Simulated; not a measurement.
Crystal: EuCo2P2.

```xyz
5
Lattice="-1.8908 1.8908 5.4350 1.8908 -1.8908 5.4350 1.8908 1.8908 -5.4350" Properties=species:S:1:pos:R:3 pbc="T T T"
Eu    0.0000    0.0000    0.0000
Co    1.8908    0.0000    2.7175
Co    0.0000    1.8908    2.7175
P     0.0000    0.0000    3.8273
P     0.0000    0.0000    7.0426
```

The cell is a database's computed one.

| Quantity | Value |
| --- | --- |
| Program | unnamed code |
| Task | relaxation of cell and atoms |
| Functional | BLYP |
| Potentials or basis | built-in PAW |
| Cutoff | 420 eV (not typed: the program's choice for these potentials) |
| k mesh | 10 × 10 × 10 |
| Occupations | fermi-dirac, width 0.05 eV |
| Spin | collinear spin, ferromagnetic start |
| Starting moments | [7.0, 2.0, 2.0, 0.0, 0.0] μB |

At the start: volume 15.54 Å³/atom.

Problem. Where does the relaxation end?

Solution. It ends after 10 steps and the volume is 16.78 Å³/atom (+8.0 %); space group I4/mmm (No. 139, to 0.05 Å); moment 7.71 μB per cell.

The path:
```csv
step,energy change (eV),largest force (eV/Å),volume (Å³)
1,0.0000,0.7608,77.72
2,-0.1287,0.6033,83.23
3,-0.1553,0.1056,83.68
4,-0.1566,0.0043,83.73
5,-0.1568,0.0062,83.68
6,-0.1569,0.0000,83.65
7,-0.1641,0.0016,83.65
8,-0.1643,0.0017,83.83
9,-0.1642,0.0002,83.90
10,-0.1644,0.0001,83.90
```

Final structure:
```yaml
crystal:
  lattice:
    - [-1.90664, 1.90664, 5.76989]
    - [1.90664, -1.90664, 5.76989]
    - [1.90664, 1.90664, -5.76989]
  atoms:
    - { symbol: Eu, position: [0.00000, 0.00000, 0.00000] }
    - { symbol: Co, position: [0.25000, 0.75000, 0.50000] }
    - { symbol: Co, position: [0.75000, 0.25000, 0.50000] }
    - { symbol: P, position: [0.35197, 0.35197, 0.00000] }
    - { symbol: P, position: [0.64803, 0.64803, 0.00000] }
```

Caveat: the plane-wave basis is chosen anew once the cell has moved, so the energies of steps on either side of that aren't comparable; without U or exact exchange the f levels are misplaced, which can close gaps and shift moments and volumes; the PAW data sets come from PBE, with cores solved anew for the run's functional, which leaves a small shift of forces and pressure.

The BLYP cell relaxation behind this (5 atoms in its input) needed 2.6 min (wall time) on 2 threads of AMD EPYC 9R14 (Zen 4), with a peak memory of 1.1 GiB. Command: `dft run input.yaml --threads 2 --pin off --max-ram 5632MiB --backend cpu --events-out ev --progress --plain --runs-dir out`. The host was shared, and the program was a development build.
